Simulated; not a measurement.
## NbC (Niobocarbide): relaxation of cell and atoms with HSE03

Crystal: NbC (Niobocarbide).

```xyz
2
Lattice="0.0000 2.2346 2.2346 2.2346 0.0000 2.2346 2.2346 2.2346 0.0000" Properties=species:S:1:pos:R:3 pbc="T T T"
Nb    0.0000    0.0000    0.0000
C     2.2346    2.2346    2.2346
```

| Property | Result |
| --- | --- |
| Program | unnamed code |
| Task | relaxation of cell and atoms |
| Functional | HSE03 |
| Potentials or basis | built-in PAW |
| Cutoff | 420 eV (not typed: the program's choice for these potentials) |
| k mesh | 5 × 5 × 5 |
| Occupations | fermi-dirac, width 0.05 eV |
| Spin | no spin polarisation |

```yaml
Relaxed_volume: 11.05 Å³/atom
Relaxed_cell: a = 3.150 Å, b = 3.150 Å, c = 3.150 Å, α = 60.00°, β = 60.00°, γ = 60.00°
Space_group_after_relaxing_to_0.05_Å: Fm-3m (No. 225)
Energy_gained_by_relaxing: 1.2 meV/atom
Ionic_steps: 4
Pressure_after_relaxing: 0.0 GPa
Band_gap_on_the_k_mesh: none (metal or under the smearing width)
```

The path:
| step | energy change (eV) | largest force (eV/Å) | volume (Å³) |
| --- | --- | --- | --- |
| 1 | 0.0000 | 0.0000 | 22.32 |
| 2 | -0.0019 | 0.0000 | 21.97 |
| 3 | -0.0024 | 0.0000 | 22.10 |
| 4 | -0.0023 | 0.0000 | 22.10 |

Final structure:
```
CELL_PARAMETERS angstrom
0.00000 2.22732 2.22732
2.22732 0.00000 2.22732
2.22732 2.22732 0.00000
ATOMIC_POSITIONS crystal
Nb 0.00000 0.00000 0.00000
C 0.50000 0.50000 0.50000
```

Levels at points of the mesh, in eV from the Fermi level:
```csv
k point,band 7,band 8,band 9,band 10,band 11,band 12
"(0.00, 0.00, 0.00)",-1.30,-1.30,-0.30,-0.30,-0.30,0.59
```

Run time: 18 s on 2 threads of Arm Neoverse V2, on a shared host, peak memory 0.62 GiB.

Caveat: the k mesh is coarse (spacing up to 0.49 Å⁻¹), so the values aren't converged, least of all with exact exchange; the plane-wave basis is chosen anew once the cell has moved, so the energies of steps on either side of that aren't comparable; the PAW data sets come from PBE, with cores solved anew for the run's functional, which leaves a small shift of forces and pressure.
